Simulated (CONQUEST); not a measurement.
Runs of CONQUEST 1.3 on CdTe. The structure is cubic, space group F-43m (No. 216). Conventional cell: a = 6.410 Å, b = 6.410 Å, c = 6.410 Å, α = 90.00°, β = 90.00°, γ = 90.00°. Around Te (site symmetry -43m) lie 4 Cd at 2.78 Å. Cd (site symmetry -43m) has 4 Te at 2.78 Å as nearest neighbours. 

| task | level | potentials or basis | spin | cell | k mesh | smearing | optimiser | max steps of the ions | other keys | gap on the mesh (eV) | pressure (GPa) | moment (μB) | V0 of scaled cells (Å³/atom) | B0 (GPa) | largest force (eV/Å) |
| --- | --- | --- | --- | --- | --- | --- | --- | --- | --- | --- | --- | --- | --- | --- | --- |
| relaxation of the atoms | LDA-VWN | PseudoDojo NC LDA, DZP, grid cutoff 120 Ha | off | atoms relaxed from: atoms moved at random, drawn with an rms of 0.05 Å | 4 × 4 × 3 | fermi-dirac 0.027 eV | cg | 30 | - | 0.80 | 0.7 | - | - | - | 0.05 |
| density of states | PW91 | PseudoDojo NC PBE, DZP, grid cutoff 80 Ha | off | atoms moved at random, drawn with an rms of 0.02 Å | 5 × 5 × 4 | fermi-dirac 0.05 eV | - | - | - | 1.01 | - | - | - | - | - |
| single point | BP86 | PseudoDojo NC PBEsol, SZ, grid cutoff 100 Ha | collinear, antiferromagnetic start | atoms moved at random, drawn with an rms of 0.05 Å | 4 × 4 × 3 | fermi-dirac 0.05 eV | - | - | - | 0.29 | 10.3 | 0.00 | - | - | 0.70 |
| equation of state | LDA | PseudoDojo NC LDA, DZP, grid of 48 × 48 × 60 points | off | as given | 6 × 6 × 4 | fermi-dirac 0.05 eV | - | - | - | - | - | - | 33.40 | (a) | - |
| density of states | SOGGA | PseudoDojo NC PBEsol, DZ, grid cutoff 80 Ha | off | atoms moved at random, drawn with an rms of 0.15 Å | 4 × 4 × 3 | fermi-dirac 0.027 eV | - | - | - | 0.59 | - | - | - | - | - |
| single point | revPBE | PseudoDojo NC PBE, DZP, grid cutoff 100 Ha | off | volume scaled by 1.04 | 4 × 4 × 3 | methfessel-paxton of order 2 0.1 eV | - | - | SC.LinearMixingFactor = 0.1; SC.LateStageReset = 10 | 1.03 | (b) | - | - | - | - |
| equation of state | PBEsol | PseudoDojo NC PBEsol, DZP, grid of 48 × 48 × 60 points | off | as given | 6 × 6 × 4 | fermi-dirac 0.05 eV | - | - | - | - | - | - | 34.63 | 41 | - |
| band structure | BP86 | PseudoDojo NC PBEsol, SZ, grid cutoff 100 Ha | collinear, antiferromagnetic start | atoms moved at random, drawn with an rms of 0.05 Å | 4 × 4 × 3 | fermi-dirac 0.05 eV | - | - | - | - | - | 0.00 | - | - | - |

Problem. Estimate the missing entries.

Solution. (a) 46; (b) 4.1.

Caveats: the basis of atomic orbitals isn't converged, which shifts pressures, moduli and gaps; spin-orbit coupling is left out, which moves the levels of the heavy elements (some runs); an odd mesh through Γ misses points on the zone boundary, where band edges often lie (some runs); the potentials were made for another functional, which shifts forces and pressure (some runs); the atomic basis is small (some runs); the DZP basis gives volumes some 2 % larger than converged bases do, and moduli off by several per cent (some runs); the run breaks the cell's symmetry a little (some runs).

A k mesh can miss the band edges, and the runs leave out spin-orbit coupling on Cd, Te.

Runs at the PBE level aren't shown here.

Cost: 8 timed runs behind this needed 5.2 s to 5.4 min of wall time each (median 21 s), on one thread of AMD EPYC 9R14 (Zen 4) or Intel Xeon Platinum 8488C (Sapphire Rapids). Among them: BP86 band structure, 5.2 s; BP86 single point, 16 s; revPBE single point, 26 s; LDA-VWN relaxation, 3.4 min; LDA equation of state, 3.8 min; PBEsol equation of state, 5.4 min. The times give a sense of scale, and aren't a controlled comparison. The hosts were shared with other jobs.
